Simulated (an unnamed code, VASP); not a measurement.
This is a calculation of HgSe for the unnamed code.

input.yaml

```yaml
crystal:
  lattice:
    - [0.0, 3.039, 3.039]
    - [3.039, 0.0, 3.039]
    - [3.039, 3.039, 0.0]
  atoms:
    - { symbol: Hg, position: [0.0, 0.0, 0.0] }
    - { symbol: Se, position: [0.75, 0.75, 0.75] }
hamiltonian:
  xc: r2scan
  pseudopotentials: { kind: paw_fr }
magnetization:
  noncollinear: true
  spin_orbit: true
kpoints:
  mp_grid: { grid: [6, 6, 6] }
  band_path:
    path:
      - [[0.0, 0.0, 0.0], [0.5, 0.0, 0.5], [0.5, 0.25, 0.75], [0.375, 0.375, 0.75], [0.0, 0.0, 0.0], [0.5, 0.5, 0.5], [0.625, 0.25, 0.625], [0.5, 0.25, 0.75], [0.5, 0.5, 0.5], [0.375, 0.375, 0.75]]
      - [[0.625, 0.25, 0.625], [0.5, 0.0, 0.5]]
    npoints: 14
scf:
  occupations: { method: fermi_dirac, width: 0.05 }
  n_extra_bands: 6
output:
  forces: true
  stress: true
  eigenvalues: true
  fatbands: true
```

Potentials or basis: unnamed-code PAW.

Launch:

```bash
$ dft run input.yaml --threads 2 --pin off --max-ram 5632MiB --backend cpu --events-out ev --progress --plain --runs-dir out
```

**Question.** Set up the same calculation for VASP 6.6.1. Potentials there: VASP PAW PBE potentials, release 64 (Hg, Se).

**Answer.** As run (the cutoff follows the program's own potentials):

File INCAR:

```
SYSTEM = HgSe
PREC     = Accurate       ! precision mode
ENCUT    = 520            ! plane-wave cutoff, eV
EDIFF    = 1E-6           ! SCF threshold, eV
ISMEAR   = -1             ! smearing method
SIGMA    = 0.05           ! smearing width, eV
LREAL    = .False.        ! projectors in reciprocal space
LASPH    = .True.         ! aspherical terms in the spheres
NELM     = 100            ! most SCF steps
ALGO     = Normal         ! electronic algorithm
ISIF     = 2              ! what is computed and relaxed
LWAVE    = .False.        ! write WAVECAR
LCHARG   = .False.        ! write CHGCAR
MAGMOM   = 0 0 0 0 0 0    ! initial moments
LORBIT   = 11             ! projections on sites
LSORBIT  = .True.         ! spin-orbit coupling
GGA_COMPAT= .False.      
METAGGA  = R2SCAN         ! meta-GGA
LMIXTAU  = .True.
```

KPOINTS

```
regular mesh
0
Gamma
  6 6 6
  0 0 0
```

File POSCAR:

```
HgSe
1.0
    0.0000000000      3.0390000000      3.0390000000
    3.0390000000      0.0000000000      3.0390000000
    3.0390000000      3.0390000000      0.0000000000
Hg Se
1 1
Direct
    0.0000000000      0.0000000000      0.0000000000
    0.7500000000      0.7500000000      0.7500000000
```

File KPOINTS_OPT:

```
path GXWKGLUWLK,UX
20
line-mode
reciprocal
 0.0000000000  0.0000000000  0.0000000000  G
 0.5000000000  0.0000000000  0.5000000000  X

 0.5000000000  0.0000000000  0.5000000000  X
 0.5000000000  0.2500000000  0.7500000000  W

 0.5000000000  0.2500000000  0.7500000000  W
 0.3750000000  0.3750000000  0.7500000000  K

 0.3750000000  0.3750000000  0.7500000000  K
 0.0000000000  0.0000000000  0.0000000000  G

 0.0000000000  0.0000000000  0.0000000000  G
 0.5000000000  0.5000000000  0.5000000000  L

 0.5000000000  0.5000000000  0.5000000000  L
 0.6250000000  0.2500000000  0.6250000000  U

 0.6250000000  0.2500000000  0.6250000000  U
 0.5000000000  0.2500000000  0.7500000000  W

 0.5000000000  0.2500000000  0.7500000000  W
 0.5000000000  0.5000000000  0.5000000000  L

 0.5000000000  0.5000000000  0.5000000000  L
 0.3750000000  0.3750000000  0.7500000000  K

 0.6250000000  0.2500000000  0.6250000000  U
 0.5000000000  0.0000000000  0.5000000000  X
```

Potentials or basis: VASP PAW PBE potentials, release 64 (Hg, Se).

The run is started by

```bash
$ cat potpaw_PBE.64/Hg/POTCAR potpaw_PBE.64/Se/POTCAR > POTCAR
$ mpirun -np 1 vasp_ncl > vasp.out
```

Both were run:

|  | VASP | unnamed code | unnamed code less VASP |
| --- | --- | --- | --- |
| gap on the k mesh at the Fermi level (eV) | none | none | - |
| pressure (GPa) | 2.9 | 2.4 | -0.50 |

A gap of «none» marks a metal or a gap that the smearing closes. The two sets of potentials don't hold the same shells in valence.

Caveats: the PAW data sets were made with another functional, which shifts forces and pressure a little (VASP); the PAW data sets come from PBE, with cores solved anew for the run's functional, which leaves a small shift of forces and pressure (unnamed code).

Run times:

- unnamed code: 74 s of wall time on 2 threads of an Intel Xeon at 2.5 GHz (Skylake/Cascade Lake), started by `dft run input.yaml --threads 2 --pin off --max-ram 5632MiB --backend cpu --events-out ev --progress --plain --runs-dir out`.

Each time is that of a single run on a shared host, so it is rough. A time includes anything else that the run computed. The unnamed code was a development build. These times show the scale of the cost.
